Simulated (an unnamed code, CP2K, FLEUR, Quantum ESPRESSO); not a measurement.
## PtAl2: energy against volume and a worked fit

It takes space group Fm-3m (No. 225, cubic). The conventional cell has a = 5.910 Å, b = 5.910 Å, c = 5.910 Å, α = 90.00°, β = 90.00°, γ = 90.00°. Pt (site symmetry m-3m) has 8 Al at 2.56 Å as nearest neighbours. Al (site symmetry -43m) has 4 Pt at 2.56 Å as nearest neighbours.

The cell was scaled at fixed shape and fractions and run with CP2K, POTENTIAL_UZH Pt GTH-PBE-q18, Al GTH-PBE-q3; TZVP-MOLOPT-PBE-GTH basis; PBE, k mesh 8 × 8 × 8 on the cell of 3 atoms, fermi-dirac occupations of 0.05 eV, no spin polarisation, no spin-orbit coupling. Energies are those that the program minimises, any entropy of the smearing included. For a metal such a mesh isn't converged to the digits shown.

```tsv
V (Å³/atom)	energy over the lowest row (meV/atom)
16.1700	47.38
16.5140	?
16.8580	10.28
17.2021	2.13
17.5461	0.00
17.8902	3.27
18.2342	11.39
```

**Question.** Fit the third-order Birch-Murnaghan form, give V0, B0 and B′, and predict the energy left open.

**Answer.** With y = (V0/V)^(2/3), E = E0 + (9 V0 B0/16) [(y - 1)³ B′ + (y - 1)² (6 - 4y)]. Least squares through the rows shown give V0 = 17.5042 Å³/atom, E0 = -0.04 meV, B0 = 129.5 GPa (1 eV/Å³ = 160.218 GPa) and B′ = 4.41, with a largest miss of 0.01 meV. At V = 16.5140 the form with these constants gives 25.10 meV; the run gave 25.11 meV an atom. Other set-ups at this level, from all their volumes (Å³/atom, GPa): unnamed code, unnamed-code PAW (earlier soft set): V0 17.517, B0 129.2; FLEUR, all-electron, FLAPW: V0 17.528, B0 128.7; the unnamed code, all-electron LAPW, scalar-relativistic: V0 17.523, B0 128.8; Quantum ESPRESSO, SSSP 1.3 efficiency PBE: V0 17.513, B0 129.6.

The fitted minimum lies at a slightly larger volume than the listed cell; if that cell is the measured one, this is the usual PBE tendency to underbind metals containing heavy 5d elements. The positive B′ means that the compound stiffens under compression, as short-range repulsion and the kinetic energy of the confined valence electrons rise faster than the bonding gains.

A bulk modulus of 129.5 GPa places PtAl2 well above elemental aluminium but far below platinum. This probably reflects Pt 5d–Al sp hybridisation, with some charge drawn towards the more electronegative Pt, in a lattice where Al dilutes the strong d–d cohesion of the pure metal. The short Pt–Al contacts fit that picture, though an energy curve alone can't separate covalent from ionic contributions.

The close agreement with the all-electron results suggests that the pseudopotentials and basis add little error to the volume or stiffness, but it doesn't test the functional they share. The recovered energy is an interpolation, so it supports the smoothness of the curve rather than its extrapolation to high pressure.

Wall times with 3 atoms in the input, where recorded: PBE equation of state in the unnamed code (2 runs), 8 to 56 s each on 1 to 2 threads. Each time covers all that its run computed. The hosts were shared, so the times are rough. The unnamed code was a development build. Quantum ESPRESSO was version 7.5.
